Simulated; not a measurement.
Crystal: CrBr2.

```xyz
3
Lattice="3.7447 -1.8311 0.0000 3.7447 1.8311 0.0000 -0.7268 0.0000 6.4659" Properties=species:S:1:pos:R:3 pbc="T T T"
Br    2.0956    0.0000    4.9579
Br    4.6669    0.0000    1.5080
Cr    0.0000    0.0000    0.0000
```

The cell is a database's computed one.

Base run:

```yaml
Program: an electronic-structure code
Functional: LDA
Potentials_or_basis: built-in PAW
Cutoff: 420 eV
Density_cutoff: 1680 eV
k_mesh: 8 × 8 × 4
Occupations: fermi-dirac, width 0.05 eV
Spin: collinear spin, ferromagnetic start
Starting_moments: "[0.0, 0.0, 3.0] μB"
```

Its results: band gap on the k mesh 0.26 eV, indirect (least direct gap 0.47 eV); pressure -4.2 GPa; net moment 4.00 μB per cell; site moments Br -0.01; Cr +3.49 μB; largest force 0.579 eV/Å.

The run is repeated on the same cell with these changes: functional from LDA to PBEsol. What comes out?

Band gap on the k mesh 0.40 eV, indirect (least direct gap 0.61 eV); pressure -2.4 GPa; net moment 4.00 μB per cell; site moments Br -0.02; Cr +3.50 μB; largest force 0.395 eV/Å.

PBEsol binds less tightly than LDA, so the same cell stands under more pressure.

Caveats: the PAW data sets come from PBE, with cores solved anew for the run's functional, which leaves a small shift of forces and pressure; this functional lacks dispersion, which binds the layers, so the pressure and a relaxed spacing across them are unreliable (some runs).

Not every run made on this cell is shown here.

Wall-clock times with 3 atoms in the input: PBEsol band structure, 9.8 s on 2 threads of Intel Xeon Platinum 8581C (Emerald Rapids); LDA band structure, 26 s on one thread of Intel Xeon at 2.3 GHz. Launch command of the longer: `dft run input.yaml --threads 1 --pin off --max-ram 3584MiB --backend cpu --events-out ev --progress --plain --runs-dir out`. This isn't a like-for-like benchmark. The hosts were shared with other jobs. The program was a development build.
